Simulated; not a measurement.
Crystal: FeI2.

```xyz
3
Lattice="4.0400 0.0000 0.0000 -2.0200 3.4987 0.0000 0.0000 0.0000 6.7500" Properties=species:S:1:pos:R:3 pbc="T T T"
I     2.0200    1.1662    5.0625
I     0.0000    2.3325    1.6875
Fe    0.0000    0.0000    0.0000
```

| Property | Result |
| --- | --- |
| Program | unnamed code |
| Task | relaxation of cell and atoms |
| Functional | PBEsol |
| Dispersion | D3(BJ) |
| Potentials or basis | built-in PAW |
| Cutoff | 420 eV (not typed: the program's choice for these potentials) |
| k mesh | 8 × 8 × 4 |
| Occupations | fermi-dirac, width 0.05 eV |
| Spin | collinear spin, ferromagnetic start |
| Starting moments | [0.0, 0.0, 3.0] μB |

At the start: volume 31.80 Å³/atom.

Question: Where does the relaxation end?

Answer: It ends after 7 steps and the volume is 27.46 Å³/atom (-13.6 %); space group P-3m1 (No. 164, to 0.05 Å); moment 3.98 μB per cell.

The path:
| step | energy change (eV) | largest force (eV/Å) | volume (Å³) |
| --- | --- | --- | --- |
| 1 | 0.0000 | 0.7467 | 95.41 |
| 2 | -0.0792 | 0.4612 | 84.19 |
| 3 | -0.0838 | 0.3149 | 78.90 |
| 4 | -0.1080 | 0.0098 | 83.34 |
| 5 | -0.1090 | 0.0124 | 82.51 |
| 6 | -0.1091 | 0.0008 | 82.39 |
| 7 | -0.1063 | 0.0009 | 82.39 |

Final structure:
```
I Fe
1.0
     3.83962    0.00000    0.00000
    -1.91981    3.32521    0.00000
     0.00000    0.00000    6.45296
I Fe
2 1
Direct
  0.66667 0.33333 0.75056
  0.33333 0.66667 0.24944
  0.00000 0.00000 0.00000
```

Caveat: the plane-wave basis is chosen anew once the cell has moved, so the energies of steps on either side of that aren't comparable; the volume moved by -14 % from the deposited cell, more than functionals usually miss; the PAW data sets come from PBE, with cores solved anew for the run's functional, which leaves a small shift of forces and pressure.

Timing: the PBEsol+D3(BJ) cell relaxation behind this (3 atoms in its input) needed 40 s of wall time on 2 threads of Intel Xeon 6975P-C (Granite Rapids), with a peak memory of 0.55 GiB. Command: `dft run input.yaml --threads 2 --pin off --max-ram 5632MiB --backend cpu --events-out ev --progress --plain --runs-dir out`. The host was shared, and the program was a development build.
